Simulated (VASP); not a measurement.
Runs of VASP 6.6.1 on Si. The structure is cubic, space group Fd-3m (No. 227). Conventional cell: a = 5.444 Å, b = 5.444 Å, c = 5.444 Å, α = 90.00°, β = 90.00°, γ = 90.00°. Si (site symmetry -43m) is surrounded by 4 Si at 2.36 Å. 

```csv
task,level,potentials or basis,cell,cutoff (eV),gap on the mesh (eV),pressure (GPa),relaxed volume (Å³/atom)
relaxation of cell and atoms,RPBE,"VASP PAW PBE potentials, release 64 (Si)",relaxed,600,0.73,0.0,20.77
band structure,revPBE,"VASP PAW PBE potentials, release 64 (Si)",as given,520,(c),2.3,-
band structure,LDA,"VASP PAW LDA potentials, release 64 (Si)",as given,520,0.53,-2.1,-
relaxation of cell and atoms,LDA,"VASP PAW LDA potentials, release 64 (Si)",relaxed,600,0.49,0.0,19.72
relaxation of cell and atoms,MS2,"VASP PAW PBE potentials, release 64 (Si)",relaxed,600,1.10,0.0,20.00
band structure,BLYP,"VASP PAW PBE potentials, release 64 (Si)",as given,520,0.85,(b),-
relaxation of cell and atoms,PBEsol,"VASP PAW PBE potentials, release 64 (Si)",relaxed,600,0.51,0.0,(a)
band structure,PBEsol,"VASP PAW PBE potentials, release 64 (Si)",as given,520,0.51,-0.4,-
```

Alike in all rows: no spin polarisation; k mesh 8 × 8 × 8; smearing fermi-dirac 0.05 eV.

Q: Fill in the values left out.

A: (a) 20.08; (b) 4.4; (c) 0.67.

Caveats: the PAW data sets were made with another functional, which shifts forces and pressure a little (some runs).

A k mesh can miss the band edges.

Runs at the PBE level aren't shown here.

Timing: 8 timed runs behind this (inputs of 2 atoms) took 14 to 65 s of wall time each (median 38 s), on one MPI rank of Intel Xeon Platinum 8488C (Sapphire Rapids) or Intel Xeon Platinum 8559C (Emerald Rapids). Of these: PBEsol cell relaxation, 14 s; LDA cell relaxation, 14 s; LDA band structure, 29 s; PBEsol band structure, 46 s; BLYP band structure, 56 s; revPBE band structure, 65 s. Each time covers all that its run computed. The hosts were shared with other jobs.
